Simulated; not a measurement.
The system is YbSe.

```xyz
2
Lattice="0.0000 2.9335 2.9335 2.9335 0.0000 2.9335 2.9335 2.9335 0.0000" Properties=species:S:1:pos:R:3 pbc="T T T"
Yb    0.0000    0.0000    0.0000
Se    2.9335    2.9335    2.9335
```

Base run:

| Property | Result |
| --- | --- |
| Program | unnamed code |
| Functional | PBEsol |
| Potentials or basis | all-electron LAPW, scalar-relativistic |
| Cutoff | 248 eV |
| Density cutoff | 991 eV |
| Basis error allowed | 0.001 eV/atom |
| k mesh | 8 × 8 × 8 |
| Occupations | fermi-dirac, width 0.05 eV |
| Spin | collinear spin, ferromagnetic start |
| Starting moments | [1.0, 0.0] μB |

Its results: pressure -3.5 GPa; net moment 0.00 μB per cell.

After a change of settings the same cell gave: pressure -1.2 GPa; net moment 0.00 μB per cell. Which change was it?
A. functional from PBEsol to r2SCAN
B. functional from PBEsol to LDA
C. potentials or basis from all-electron LAPW, scalar-relativistic to all-electron LAPW, non-relativistic
D. potentials or basis from all-electron LAPW, scalar-relativistic to all-electron LAPW, inner shells corrected to Dirac's equation

A.

Caveats: an open f shell can end in a state above the lowest.

Not every run made on this cell is shown here.

Time and hardware: 10 timed runs behind this (inputs of 2 atoms) took 26 s to 3 min of wall time each (median 46 s), on 2 threads of various AMD EPYC, Arm Neoverse and Intel Xeon processors. Among them: PBEsol band structure (4 runs), 26 to 39 s each; r2SCAN band structure, 53 s. Each time covers all that its run computed. The hosts were shared, so the times are rough. The program was a development build.
